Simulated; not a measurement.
# Al5C3N: gradients and densities at the nuclei

Wanted: quadrupolar parameters for every site of Al5C3N, with a sense of how robust they are. The cell is a computed entry of the Materials Project. Planned: a single point, then r2SCAN.

Computed with an electronic-structure code (DFT, PBE, plane-wave PAW, default files, scalar-relativistic, as far as a step names no other, unless a step's input says otherwise).

1 further run of the same task is left out (it didn't finish).

## Step 1: The structure to begin with

Symmetry: P6_3mc, No. 186, hexagonal system. The conventional cell has a = 3.309 Å, b = 3.309 Å, c = 21.828 Å, α = 90.00°, β = 90.00°, γ = 120.00°. Al (site symmetry 3m) is surrounded by 1 C at 1.96 Å and 3 N at 2.02 Å. Around Al (site symmetry 3m) lie 1 N at 1.85 Å and 3 C at 2.12 Å. Al (site symmetry 3m) is surrounded by 4 C at 1.93 to 2.26 Å. Al (site symmetry 3m) is surrounded by 4 C at 1.90 to 2.19 Å. Around Al (site symmetry 3m) lie 4 C at 1.95 to 2.15 Å. C (site symmetry 3m) has 5 Al at 1.93 to 2.15 Å as nearest neighbours. C (site symmetry 3m) is surrounded by 5 Al at 1.90 to 2.26 Å. C (site symmetry 3m) is surrounded by 6 Al at 2.12 to 2.19 Å. Only part of the 9 independent sites is listed.

Coordinates:

```
CELL_PARAMETERS angstrom
3.30871 0.00000 0.00000
-1.65436 2.86543 0.00000
0.00000 0.00000 21.82762
ATOMIC_POSITIONS crystal
Al 0.00000 0.00000 0.65904
Al 0.33333 0.66667 0.04470
Al 0.33333 0.66667 0.26237
Al 0.66667 0.33333 0.95281
Al 0.66667 0.33333 0.54470
Al 0.00000 0.00000 0.84752
Al 0.00000 0.00000 0.15904
Al 0.33333 0.66667 0.45281
Al 0.66667 0.33333 0.76237
Al 0.00000 0.00000 0.34752
C 0.00000 0.00000 0.24886
C 0.33333 0.66667 0.36577
C 0.00000 0.00000 0.74886
C 0.00000 0.00000 0.50227
C 0.66667 0.33333 0.86577
C 0.00000 0.00000 0.00227
N 0.33333 0.66667 0.12966
N 0.66667 0.33333 0.62966
```

## Step 2: Single point at the given positions

File input.yaml:

```yaml
crystal:
  lattice:
    - [3.3087100373, 0.0, 0.0]
    - [-1.6543550187, 2.8654269461, 0.0]
    - [0.0, 0.0, 21.827615]
  atoms:
    - { symbol: Al, position: [0.0, 0.0, 0.659043] }
    - { symbol: Al, position: [0.3333333333, 0.6666666667, 0.044704] }
    - { symbol: Al, position: [0.3333333333, 0.6666666667, 0.26237] }
    - { symbol: Al, position: [0.6666666667, 0.3333333333, 0.952809] }
    - { symbol: Al, position: [0.6666666667, 0.3333333333, 0.544704] }
    - { symbol: Al, position: [0.0, 0.0, 0.847518] }
    - { symbol: Al, position: [0.0, 0.0, 0.159043] }
    - { symbol: Al, position: [0.3333333333, 0.6666666667, 0.452809] }
    - { symbol: Al, position: [0.6666666667, 0.3333333333, 0.76237] }
    - { symbol: Al, position: [0.0, 0.0, 0.347518] }
    - { symbol: C, position: [0.0, 0.0, 0.248856] }
    - { symbol: C, position: [0.3333333333, 0.6666666667, 0.365769] }
    - { symbol: C, position: [0.0, 0.0, 0.748856] }
    - { symbol: C, position: [0.0, 0.0, 0.50227] }
    - { symbol: C, position: [0.6666666667, 0.3333333333, 0.865769] }
    - { symbol: C, position: [0.0, 0.0, 0.00227] }
    - { symbol: "N", position: [0.3333333333, 0.6666666667, 0.12966] }
    - { symbol: "N", position: [0.6666666667, 0.3333333333, 0.62966] }
kpoints:
  mp_grid: { grid: [10, 10, 2] }
scf:
  occupations: { method: fermi_dirac, width: 0.02 }
hamiltonian:
  xc: pbe
  pseudopotentials: { kind: paw }
output:
  forces: true
  stress: true
  populations: true
  efg:
    quadrupole_moments_barn: { Al: 0.1466, "N": 0.02044 }
    contact_densities: true
  write_density: true
  write_potential: true
  elf: true
  volumetric_format: npy
```

Launch:

```
dft run input.yaml --threads 1 --pin off --max-ram 2560MiB --backend cpu --events-out ev --progress --plain --runs-dir out
```

Output:

```text
Warning: RAYON_NUM_THREADS=1 ignored (pool sized by the plan → 1); use --threads N
Engine: dft, aarch64-unknown-linux-gnu
Pseudopotentials: kind: paw
Pseudopotential: Al, paw, valence charge 3, recommended cutoff 420 eV (normal), Al.paw
Pseudopotential: C, paw, valence charge 4, recommended cutoff 420 eV (normal), C.paw
Pseudopotential: N, paw, valence charge 5, recommended cutoff 420 eV (normal), N.paw
Functional definition: PBE
  parameter kappa = 0.804
  parameter beta = 0.06672455060314922
  exchange = pbe_x(kappa = kappa, mu = beta*pi^2/3)
  correlation = pbe_c(beta = beta)
Crystal: 18 atoms, lattice volume = 206.945 Å³
Basis set: ecut = 420 eV, 4153 PW (Γ), exchange–correlation on 48×48×300 points (8 copies of the dense FFT grid, shifted against one another)
Bands: 50, of which v1, the nominal top of the filled ones, is band 32 counted from 1 (31 counted from 0)
Symmetry: 12 space group operations
Space group: P63mc (ITA 186), of the structure as read, at distance tolerance 5.9e-5 Å
k-points: 28 of 200
Non-local potential: Al, projectors of the file, l = 0: 2, l = 1: 2, l = 2: 1
Non-local potential: C, projectors of the file, l = 0: 2, l = 1: 2, l = 2: 1
Non-local potential: N, projectors of the file, l = 0: 2, l = 1: 2, l = 2: 1
PAW form: soft (Blöchl's): semilocal exchange-correlation on the pseudo side does not see the compensation charge
PAW one-centre angular grid: Al, 110 points (default); XC on 64 Gauss nodes
PAW one-centre angular grid: C, 110 points (default); XC on 64 Gauss nodes
PAW one-centre angular grid: N, 110 points (default); XC on 64 Gauss nodes
Initial density: superposition of atomic densities (neutral atoms: chi_scale 0, normalization atom), corrected by the library's trained network
Initial wavefunctions: pseudopotential atomic-orbital guess
Functional: x = pbe(κ = 0.804, μ = 0.2195149727645171), c = pbe(β = 0.06672455060314922)
SCF iter   1: F=—  HF=-7654.581638 eV  |F-HF|=—  |Δ(HF+E_count)|=         —  Δρ=2.28e-3  dr2=1.76e-2  ethr=1.77e-3  ⟨swp⟩=6.2  Hψ=6712  notcnv=0  defer=121
preconditioner: auto → Resta (q_TF=auto, 2.244 Å⁻¹)  ε∞=4.7  [insulator: Δε(μ)=0.858 eV  Ē_g=10.782 eV  σ=0.020 eV  W_gap=1.00  n_scr=32 (ndim 8)  ℏωp=20.7 eV  f_vac=0.000  D(μ)=0.00/eV (n_scr^D=0)  ε∞_Penn≈4.7]
SCF iter   2: F=—  HF=-7654.579708 eV  |F-HF|=—  |Δ(HF+E_count)|=   1.93e-3  Δρ=1.26e-3  dr2=4.95e-3  ethr=2.75e-5  ⟨swp⟩=2.1  Hψ=1928  notcnv=0  defer=334
SCF iter   3: F=—  HF=-7654.579539 eV  |F-HF|=—  |Δ(HF+E_count)|=   1.69e-4  Δρ=2.40e-4  dr2=1.96e-4  ethr=7.74e-6  ⟨swp⟩=2.2  Hψ=1767  notcnv=0  defer=334
SCF iter   4: F=—  HF=-7654.579519 eV  |F-HF|=—  |Δ(HF+E_count)|=   1.97e-5  Δρ=6.51e-5  dr2=1.99e-5  ethr=3.07e-7  ⟨swp⟩=2.3  Hψ=1741  notcnv=0  defer=334
SCF iter   5: F=—  HF=-7654.579490 eV  |F-HF|=—  |Δ(HF+E_count)|=   2.87e-5  Δρ=1.81e-5  dr2=1.08e-6  ethr=3.12e-8  ⟨swp⟩=2.1  Hψ=1729  notcnv=0  defer=334
SCF iter   6: F=-7654.579490 eV  HF=-7654.579490 eV  |F-HF|=1.86e-8  |Δ(HF+E_count)|=   1.04e-7  Δρ=3.61e-6  dr2=3.69e-8  ethr=1.56e-10  ⟨swp⟩=16.6  Hψ=10785  notcnv=0
SCF 1 converged in 6 iterations: F = -7654.579490 eV  dr2 = 3.69e-8
SCF converged after 6 iterations
Free energy (F): -7654.579490 eV
Harris-Foulkes:  -7654.579490 eV  (|F-HF|=1.86e-8)
Internal energy: -7654.579490 eV  (E = F + TS)
E sigma→0 (E₀):  -7654.579490 eV
Fermi energy:    8.751633 eV
--- Per-component energies (eV) ---
  E_band       = 159.075122
  E_kinetic    = 1053.655562
  E_local      = -1135.791979  (includes V_loc(G=0)·N_el)
  E_nonlocal   = 350.446637
  E_hartree    = 410.450605
  E_xc         = -818.181455
  E_vxc        = -815.858313  (∫ρ·V_xc dr)
  E_paw        = -5523.726332  (= ΣΔE_a)
  E_vpaw       = -114.280275  (= ΣTr[D̂ρ^β])
  E_aug_tail   = 0.000210  (compensation charges beyond the density's cutoff)
  E_ewald      = -1991.432738
  E_smearing   = -0.000000  (= −TS)
  E_closure    = -0.000000  (closes the sum)
  Σ components = -7654.579490   (vs F -7654.579490, Δ=0.00e0)
--- Forces (eV/Å), atoms counted from 1 ---
  atom   1  Al    -0.00000000     0.00000000     0.00225544
  atom   2  Al    -0.00000000     0.00000000    -0.02188954
  atom   3  Al    -0.00000000     0.00000000     0.02847831
  atom   4  Al     0.00000000    -0.00000000     0.03096846
  atom   5  Al     0.00000000    -0.00000000    -0.02188954
  atom   6  Al    -0.00000000     0.00000000     0.02168756
  atom   7  Al     0.00000000    -0.00000000     0.00225544
  atom   8  Al    -0.00000000     0.00000000     0.03096846
  atom   9  Al     0.00000000    -0.00000000     0.02847831
  atom  10  Al     0.00000000    -0.00000000     0.02168756
  atom  11  C     -0.00000000     0.00000000    -0.00615564
  atom  12  C      0.00000000    -0.00000000    -0.02654386
  atom  13  C      0.00000000    -0.00000000    -0.00615564
  atom  14  C     -0.00000000     0.00000000    -0.04100281
  atom  15  C     -0.00000000     0.00000000    -0.02654386
  atom  16  C      0.00000000    -0.00000000    -0.04100281
  atom  17  N      0.00000000    -0.00000000     0.01220381
  atom  18  N     -0.00000000     0.00000000     0.01220381
  max |Σ_I F_I| component: 3.46e-6 eV/Å
--- Stress (GPa, compression-positive) ---
        0.032473       0.000000      -0.000000
        0.000000       0.032473      -0.000000
       -0.000000      -0.000000       0.181649
  P = ⅓ Tr σ = 0.0822 GPa (0.822 kbar)
--- PAW observables at the nuclei: V_zz in 10²¹ V/m², potentials from the cell's mean, atoms counted from 1 ---
  atom   1  Al V_zz =    -2.139387   η = 0.0000   by run symmetry: allowed   C_q = -7.5836 MHz
            electrostatic potential = -1229.778142 V   contact ρ = 10081.737614 e/Å³
  atom   2  Al V_zz =    -3.285111   η = 0.0000   by run symmetry: allowed   C_q = -11.6450 MHz
            electrostatic potential = -1229.360604 V   contact ρ = 10082.195449 e/Å³
  atom   3  Al V_zz =    +6.342363   η = 0.0000   by run symmetry: allowed   C_q = +22.4822 MHz
            electrostatic potential = -1231.906477 V   contact ρ = 10083.219407 e/Å³
  atom   4  Al V_zz =    -4.592292   η = 0.0000   by run symmetry: allowed   C_q = -16.2786 MHz
            electrostatic potential = -1229.492988 V   contact ρ = 10083.092370 e/Å³
  atom   5  Al V_zz =    -3.285111   η = 0.0000   by run symmetry: allowed   C_q = -11.6450 MHz
            electrostatic potential = -1229.360604 V   contact ρ = 10082.195449 e/Å³
  atom   6  Al V_zz =    +4.111440   η = 0.0000   by run symmetry: allowed   C_q = +14.5741 MHz
            electrostatic potential = -1231.829971 V   contact ρ = 10082.687238 e/Å³
  atom   7  Al V_zz =    -2.139387   η = 0.0000   by run symmetry: allowed   C_q = -7.5836 MHz
            electrostatic potential = -1229.778142 V   contact ρ = 10081.737614 e/Å³
  atom   8  Al V_zz =    -4.592292   η = 0.0000   by run symmetry: allowed   C_q = -16.2786 MHz
            electrostatic potential = -1229.492988 V   contact ρ = 10083.092370 e/Å³
  atom   9  Al V_zz =    +6.342363   η = 0.0000   by run symmetry: allowed   C_q = +22.4822 MHz
            electrostatic potential = -1231.906477 V   contact ρ = 10083.219407 e/Å³
  atom  10  Al V_zz =    +4.111440   η = 0.0000   by run symmetry: allowed   C_q = +14.5741 MHz
            electrostatic potential = -1231.829971 V   contact ρ = 10082.687238 e/Å³
  atom  11  C  V_zz =    +1.241259   η = 0.0000   by run symmetry: allowed
            electrostatic potential = -418.368603 V   contact ρ = 867.111712 e/Å³
  atom  12  C  V_zz =    +1.451930   η = 0.0000   by run symmetry: allowed
            electrostatic potential = -418.135091 V   contact ρ = 867.383275 e/Å³
  atom  13  C  V_zz =    +1.241259   η = 0.0000   by run symmetry: allowed
            electrostatic potential = -418.368603 V   contact ρ = 867.111712 e/Å³
  atom  14  C  V_zz =    -0.451887   η = 0.0000   by run symmetry: allowed
            electrostatic potential = -415.719878 V   contact ρ = 867.524485 e/Å³
  atom  15  C  V_zz =    +1.451930   η = 0.0000   by run symmetry: allowed
            electrostatic potential = -418.135091 V   contact ρ = 867.383275 e/Å³
  atom  16  C  V_zz =    -0.451887   η = 0.0000   by run symmetry: allowed
            electrostatic potential = -415.719878 V   contact ρ = 867.524485 e/Å³
  atom  17  N  V_zz =    -0.907955   η = 0.0000   by run symmetry: allowed   C_q = -0.4487 MHz
            electrostatic potential = -515.387787 V   contact ρ = 1413.707182 e/Å³
  atom  18  N  V_zz =    -0.907955   η = 0.0000   by run symmetry: allowed   C_q = -0.4487 MHz
            electrostatic potential = -515.387787 V   contact ρ = 1413.707182 e/Å³
--- Band table (eV; the first three rows and the last of 28) ---
  k-point 0: bands = ["-7.5285", "-7.5263", "-5.5365", "-5.4812", "-4.6195", "-4.4876", "-2.9484", "-2.7944", "0.8160", "1.7313", "1.7916", "3.6998", "3.7834", "5.5772", "5.6250", "5.6250", "5.6254", "5.6254", "6.4293", "6.6673", "6.6673", "6.6695", "6.6695", "7.4134", "7.6462", "7.6462", "7.6520", "7.6520", "8.3135", "8.3135", "8.3177", "8.3177", "10.2019", "10.6961", "11.3660", "11.3984", "12.8947", "13.2354", "13.6881", "13.6881", "13.6993", "13.6993", "13.9466", "14.0471", "14.9290", "15.2600", "15.2970", "15.4413", "16.0905", "16.0905"]
  k-point 1: bands = ["-7.5274", "-7.5274", "-5.5102", "-5.5102", "-4.5539", "-4.5539", "-2.8706", "-2.8706", "1.0792", "1.0792", "2.6886", "2.6886", "4.8235", "4.8235", "5.6253", "5.6253", "5.6253", "5.6253", "6.6685", "6.6685", "6.6685", "6.6685", "7.0203", "7.0203", "7.6492", "7.6492", "7.6492", "7.6492", "8.3157", "8.3157", "8.3157", "8.3157", "10.4474", "10.4474", "11.3876", "11.3876", "13.0672", "13.0672", "13.6937", "13.6937", "13.6937", "13.6937", "13.9941", "13.9941", "15.0912", "15.0912", "15.3678", "15.3678", "16.1492", "16.1492"]
  k-point 2: bands = ["-7.4378", "-7.4359", "-5.3952", "-5.3428", "-4.4829", "-4.3573", "-2.8334", "-2.6888", "0.9621", "1.8410", "1.8965", "3.6757", "3.8015", "5.0220", "5.2345", "5.5188", "5.5195", "5.5713", "5.8352", "5.9051", "6.4472", "6.4738", "6.4785", "6.9735", "7.2528", "7.4621", "7.4687", "7.4790", "7.7669", "7.8478", "8.2528", "8.2599", "10.6822", "11.0134", "11.8468", "11.8961", "12.9245", "13.0142", "13.2888", "13.6673", "14.1240", "14.1335", "14.1512", "14.2724", "14.6279", "14.8549", "15.0963", "15.3942", "15.5561", "15.7131"]
  k-point 27: bands = ["-6.2589", "-6.2589", "-2.7353", "-2.7353", "-1.9516", "-1.9516", "-1.6003", "-1.6003", "1.1646", "1.1646", "1.8402", "1.8402", "2.1574", "2.1574", "2.8917", "2.8917", "3.0093", "3.0093", "3.4627", "3.4627", "3.9598", "3.9598", "4.2780", "4.2780", "5.2471", "5.2471", "5.5043", "5.5043", "6.2930", "6.2930", "6.6577", "6.6577", "10.4431", "10.4431", "11.0061", "11.0061", "12.6100", "12.6100", "12.8335", "12.8335", "13.7332", "13.7332", "14.3749", "14.3749", "14.5830", "14.5830", "14.9372", "14.9372", "15.4888", "15.4888"]
--- Löwdin populations: 18 sites ---
  site symbol       q [e]
     0     Al      1.9670
     1     Al      2.0869
     2     Al      2.0311
     3     Al      2.1178
     4     Al      2.0869
     5     Al      2.0520
     6     Al      1.9670
     7     Al      2.1178
     8     Al      2.0311
     9     Al      2.0520
    10      C      5.2200
    11      C      5.1907
    12      C      5.2200
    13      C      5.0808
    14      C      5.1907
    15      C      5.0808
    16      N      5.9723
    17      N      5.9723
  spilling = 0.008796 (of n_electrons = 64.000000)
```

It took 36 s on 1 thread of Arm Neoverse V1, shared host; peak memory 0.48 GiB.

The run ends with gap on the mesh 0.85 eV, largest force 0.041 eV/Å, pressure 0.1 GPa.

Site by site (atoms counted from 1):

| site | atoms | first shell | V_zz (10²¹ V/m²) | η | C_Q (MHz) |
| --- | --- | --- | --- | --- | --- |
| Al1 | 1, 7 | 1 C at 1.96 Å, 3 N at 2.02 Å | -2.14 | 0.00 | -7.58 (²⁷Al) |
| Al2 | 2, 5 | 1 N at 1.85 Å, 3 C at 2.12 Å | -3.29 | 0.00 | -11.6 (²⁷Al) |
| Al3 | 3, 9 | 4 C at 1.93–2.26 Å; also 1 N at 2.90 Å | 6.34 | 0.00 | 22.5 (²⁷Al) |
| Al4 | 4, 8 | 4 C at 1.90–2.19 Å | -4.59 | 0.00 | -16.3 (²⁷Al) |
| Al6 | 6, 10 | 4 C at 1.95–2.15 Å | 4.11 | 0.00 | 14.6 (²⁷Al) |
| C11 | 11, 13 | 5 Al at 1.93–2.15 Å | 1.24 | 0.00 | – |
| C12 | 12, 15 | 5 Al at 1.90–2.26 Å | 1.45 | 0.00 | – |
| C14 | 14, 16 | 6 Al at 2.12–2.19 Å | -0.45 | 0.00 | – |
| N | 17, 18 | 4 Al at 1.85–2.02 Å; also 1 Al at 2.90 Å | -0.91 | 0.00 | -0.449 (¹⁴N) |

C_Q = eQV_zz/h, which is 24.18 MHz for Q = 1 b and V_zz = 10²¹ V/m²; η = (V_xx − V_yy)/V_zz. Nuclear quadrupole moments: year-2017 set (Pyykkö). A dash under C_Q marks elements without a common quadrupolar isotope.

Direction of the V_zz axis (Cartesian unit vector):

```csv
site,atom,x,y,z
Al1,1,0.00,0.00,1.00
Al2,2,0.00,0.00,1.00
Al3,3,0.00,0.00,1.00
Al4,4,0.00,0.00,1.00
Al6,6,0.00,0.00,1.00
C11,11,0.00,0.00,1.00
C12,12,0.00,0.00,1.00
C14,14,0.00,0.00,1.00
N,17,0.00,0.00,1.00
```

Density in a lattice plane of the grid's cell (edges 3.31 and 21.83 Å, at 0.333 of the third edge), which holds Al and C and N.

Values in e/Å³, 12 rows by 6 columns:
```
0.15 0.08 0.15 0.34 0.46 0.35
0.26 0.14 0.26 0.60 0.90 0.60
0.40 0.45 0.39 0.18 0.07 0.18
0.19 0.12 0.19 0.44 0.72 0.44
0.12 0.07 0.13 0.36 0.58 0.36
0.39 0.52 0.38 0.22 0.16 0.23
0.15 0.20 0.15 0.07 0.05 0.07
0.26 0.39 0.26 0.10 0.06 0.10
0.40 0.66 0.39 0.13 0.07 0.14
0.19 0.28 0.19 0.08 0.05 0.08
0.12 0.18 0.12 0.06 0.04 0.06
0.39 0.53 0.38 0.22 0.16 0.22
```
Columns run along the first of these edges and rows up along the second, over one cell in 6 and 12 even steps from the bottom left corner. Atoms in the plane (fractional): Al at (0.67, 0.95), Al at (0.67, 0.54), Al at (0.67, 0.76), C at (0.67, 0.87), N at (0.67, 0.63).

ELF in the same plane.

Ten even steps from '0' (0.03) to '9' (0.88):
```
434000
515999
818848
333343
888202
353101
717979
404899
454000
787414
454101
575101
898202
343000
898202
343000
797101
464000
464101
787414
```
Columns run along the first of these edges and rows up along the second, over one cell in 6 and 20 even steps from the bottom left corner. Atoms in the plane (fractional): Al at (0.67, 0.95), Al at (0.67, 0.54), Al at (0.67, 0.76), C at (0.67, 0.87), N at (0.67, 0.63).

Both are smooth fields of the valence electrons: close to the nuclei they are not physical.

Outside the cores ELF peaks at 0.90 on the C–Al line, 0.9 Å from C; 0.88 on the N–Al line, 0.8 Å from N; 0.83 in the shell around C, 0.8 Å from C.

(Part 1 of 2 ends here.)
